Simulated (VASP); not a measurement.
SrFeO3:

```xyz
5
Lattice="3.8288 0.0000 0.0000 0.0000 3.8288 0.0000 0.0000 0.0000 3.8288" Properties=species:S:1:pos:R:3 pbc="T T T"
Sr    0.0000    0.0000    0.0000
Fe    1.9144    1.9144    1.9144
O     1.9144    1.9144    0.0000
O     1.9144    0.0000    1.9144
O     0.0000    1.9144    1.9144
```

The cell is a database's computed one.

Program: VASP 6.6.1. Alike in all runs: task single point; potentials or basis VASP PAW PBE potentials, release 64 (Sr_sv, Fe, O); spin collinear, ferromagnetic start; cell as given; cutoff (eV) 520; smearing fermi-dirac 0.05 eV.

Order these runs on this cell by their pressure, lowest first.
A. level r2SCAN; k mesh 7 × 7 × 7
B. level PBEsol+U; U Fe d U = 2 eV; k mesh 5 × 5 × 5
C. level PBEsol+U; U Fe d U = 6 eV; k mesh 5 × 5 × 5
D. level PBEsol; k mesh 5 × 5 × 5
E. level PBEsol+U; U Fe d U = 8 eV; k mesh 5 × 5 × 5

D (-6.0 GPa), B (-2.2 GPa), A (0.6 GPa), C (2.3 GPa), E (4.3 GPa).

Caveats: the PAW data sets were made with another functional, which shifts forces and pressure a little; a cell with one magnetic atom can't hold antiferromagnetic order, which such compounds often take.

Wall time of the runs with 5 atoms in the input: PBEsol single point, 17 s; PBEsol+U single point (3 runs), 17 to 28 s each; r2SCAN single point, 2.4 min. They ran on one MPI rank of Intel Xeon 6975P-C (Granite Rapids). The times give a sense of scale, and aren't a controlled comparison. The hosts were shared, so the times are rough.
